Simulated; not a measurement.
Input of a run:

input.yaml

```yaml
crystal:
  lattice:
    - [4.3113997005, 0.0, 0.0]
    - [-2.1556998503, 3.7337816665, 0.0]
    - [0.0, 0.0, 7.08878558]
  atoms:
    - { symbol: In, position: [0.3333333333, 0.6666666667, 0.00058814] }
    - { symbol: In, position: [0.6666666667, 0.3333333333, 0.50058814] }
    - { symbol: As, position: [0.3333333333, 0.6666666667, 0.37491186] }
    - { symbol: As, position: [0.6666666667, 0.3333333333, 0.87491186] }
hamiltonian:
  xc: revpbe
  pseudopotentials: { kind: paw }
kpoints:
  mp_grid: { grid: [7, 7, 4] }
scf:
  occupations: { method: fermi_dirac, width: 0.05 }
output:
  forces: true
  stress: true
  write_density: true
  write_potential: true
  elf: true
  volumetric_format: npy
relax:
  f_tol: 0.01
  max_steps: 40
  cell: { stress_tol: 0.05 }
```

Potentials or basis: built-in PAW.

Command:

```console
$ dft run input.yaml --threads 2 --pin off --max-ram 5632MiB --backend cpu --events-out ev --progress --plain --runs-dir out
```

Task: Predict the relaxed volume.

Result: 30.33 Å³/atom.

Task: What does it give for the relaxed cell?

Result: a = 4.403 Å, b = 4.403 Å, c = 7.227 Å, α = 90.00°, β = 90.00°, γ = 120.00°.

Forces on the atoms (eV/Å):
```
In   0.000  0.000 -0.006
In   0.000  0.000 -0.006
As   0.000  0.000  0.006
As   0.000  0.000  0.006
```

Caveat: the plane-wave basis is chosen anew once the cell has moved, so the energies of steps on either side of that aren't comparable; the PAW data sets come from PBE, with cores solved anew for the run's functional, which leaves a small shift of forces and pressure.

Time and hardware: the revPBE cell relaxation behind this (4 atoms in its input) took 36 s of wall time on 2 threads of Intel Xeon at 2.5 GHz (Skylake/Cascade Lake), with a peak memory of 0.45 GiB. The host was shared with other jobs. The program was a development build.
